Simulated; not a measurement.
A relaxation computed with an electronic-structure code, from input to last step.

```yaml
crystal:
  lattice:
    - [2.7801759795, 0.0, 0.0]
    - [-1.3900879897, 2.4077030252, 0.0]
    - [0.0, 0.0, 4.2677055594]
  atoms:
    - { symbol: Ni, position: [0.0, 0.0, 0.5] }
    - { symbol: O, position: [0.6666666667, 0.3333333333, 0.718280333] }
    - { symbol: O, position: [0.3333333333, 0.6666666667, 0.281719667] }
basis:
  ecutwfc: 420
kpoints:
  mp_grid: { grid: [12, 12, 6] }
hamiltonian:
  xc: pbe
  dispersion: d3bj
scf:
  occupations: { method: gaussian, width: 0.02 }
output:
  forces: true
  stress: true
  eigenvalues: true
relax:
  adjacent_minimum: "off"
  f_tol: 0.01
  max_steps: 30
  cell: { stress_tol: 0.1, fix: [volume] }
```

```bash
dft run input.yaml --threads 1 --pin off --max-ram 2560MiB --backend cpu --events-out ev --progress --plain --runs-dir out
```

Method: DFT PBE+D3(BJ), scalar-relativistic, plane waves, PAW.

The volume is held at 0.94 times that of the relaxed cell.

Of 7 frames 6 are shown, positions in Å and forces in eV/Å; the SCF threshold varies from step to step. Steps run on the plane waves of an earlier cell, with a Pulay correction in the pressure. The basis is chosen afresh for the last frame, the zero of the energies, and at times for earlier ones too; energy and pressure step there, also at an unchanged geometry. Spin polarisation was left out; whether the Ni atoms would carry moments isn't shown by this run.

```xyz
3
Lattice="2.7802 0.0000 0.0000 -1.3901 2.4077 0.0000 0.0000 0.0000 4.2677" Properties=species:S:1:pos:R:3:forces:R:3 pbc="T T T" step=1 free_energy_over_end_meV_per_atom=4.82 pressure_GPa=8.04
Ni    0.0000    0.0000    2.1339    0.0000    0.0000    0.0000
O     1.3901    0.8026    3.0654    0.0000    0.0000    0.4188
O     0.0000    1.6051    1.2023    0.0000    0.0000   -0.4188
3
Lattice="2.7906 0.0000 0.0000 -1.3953 2.4167 0.0000 0.0000 0.0000 4.2360" Properties=species:S:1:pos:R:3:forces:R:3 pbc="T T T" step=2 free_energy_over_end_meV_per_atom=1.54 pressure_GPa=5.73
Ni    0.0000    0.0000    2.1180    0.0000    0.0000    0.0000
O     1.3953    0.8056    3.0534    0.0000    0.0000    0.2347
O     0.0000    1.6111    1.1826    0.0000    0.0000   -0.2347
3
Lattice="2.8023 0.0000 0.0000 -1.4011 2.4268 0.0000 0.0000 0.0000 4.2006" Properties=species:S:1:pos:R:3:forces:R:3 pbc="T T T" step=3 free_energy_over_end_meV_per_atom=0.11 pressure_GPa=3.11
Ni    0.0000    0.0000    2.1003    0.0000    0.0000    0.0000
O     1.4011    0.8089    3.0409    0.0000    0.0000    0.0192
O     0.0000    1.6179    1.1598    0.0000    0.0000   -0.0192
3
Lattice="2.8019 0.0000 0.0000 -1.4009 2.4265 0.0000 0.0000 0.0000 4.2019" Properties=species:S:1:pos:R:3:forces:R:3 pbc="T T T" step=4 free_energy_over_end_meV_per_atom=0.10 pressure_GPa=2.99
Ni    0.0000    0.0000    2.1010    0.0000    0.0000    0.0000
O     1.4009    0.8088    3.0428    0.0000    0.0000   -0.0025
O     0.0000    1.6177    1.1591    0.0000    0.0000    0.0025
3
Lattice="2.8019 0.0000 0.0000 -1.4009 2.4265 0.0000 0.0000 0.0000 4.2019" Properties=species:S:1:pos:R:3:forces:R:3 pbc="T T T" step=5 free_energy_over_end_meV_per_atom=0.00 pressure_GPa=3.01
Ni    0.0000    0.0000    2.1010    0.0000    0.0000    0.0000
O     1.4009    0.8088    3.0428    0.0000    0.0000   -0.0025
O     0.0000    1.6177    1.1591    0.0000    0.0000    0.0025
3
Lattice="2.8037 0.0000 0.0000 -1.4018 2.4281 0.0000 0.0000 0.0000 4.1964" Properties=species:S:1:pos:R:3:forces:R:3 pbc="T T T" step=7 free_energy_over_end_meV_per_atom=0.00 pressure_GPa=2.88
Ni    0.0000    0.0000    2.0982    0.0000    0.0000    0.0000
O     1.4018    0.8094    3.0390    0.0000    0.0000    0.0000
O     0.0000    1.6187    1.1574    0.0000    0.0000    0.0000
```

Time: 12 s on 1 thread of Intel(R) Xeon(R) 6975P-C (Granite Rapids), with other jobs on the host, peak memory 0.37 GiB.